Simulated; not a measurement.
Input and command of a calculation (plane waves; scalar-relativistic PAW potentials unless the input names others):

```yaml
crystal:
  lattice:
    - [1.7715, 1.0227760019, 5.7783333333]
    - [-1.7715, 1.0227760019, 5.7783333333]
    - [0.0, -2.0455520037, 5.7783333333]
  atoms:
    - { symbol: Ni, position: [0.0, 0.0, 0.0], spin: 1.62 }
    - { symbol: Cl, position: [0.2595463277, 0.2595463277, 0.2595463277], spin: 0.23 }
    - { symbol: Cl, position: [0.7404536723, 0.7404536723, 0.7404536723], spin: 0.23 }
basis:
  ecutwfc: 420
kpoints:
  mp_grid: { grid: [9, 9, 9] }
hamiltonian:
  xc: pbe
  dispersion: d3bj
scf:
  max_iter: 50
output:
  forces: true
  eigenvalues: true
  stress: true
magnetization:
  spin_polarized: true
```

```bash
dft run input.yaml --threads 1 --pin off --max-ram 2560MiB --backend cpu --events-out ev --progress --plain --runs-dir out
```

Will this input run?

The program refuses it, because of no occupation method (scf.occupations: {"method": "gaussian", "width": 0.02} → not typed). With the sound run's settings it is accepted.

Abridged log:
```
Error: YAML parse error: `scf.occupations.method` is required: fixed only where the cell keeps a band gap throughout the run, explicit beside scf.occupations.values (under evaluate: without them), else a smearing such as fermi_dirac (scf.occupations.width is optional; its entry in the input reference gives the default)
```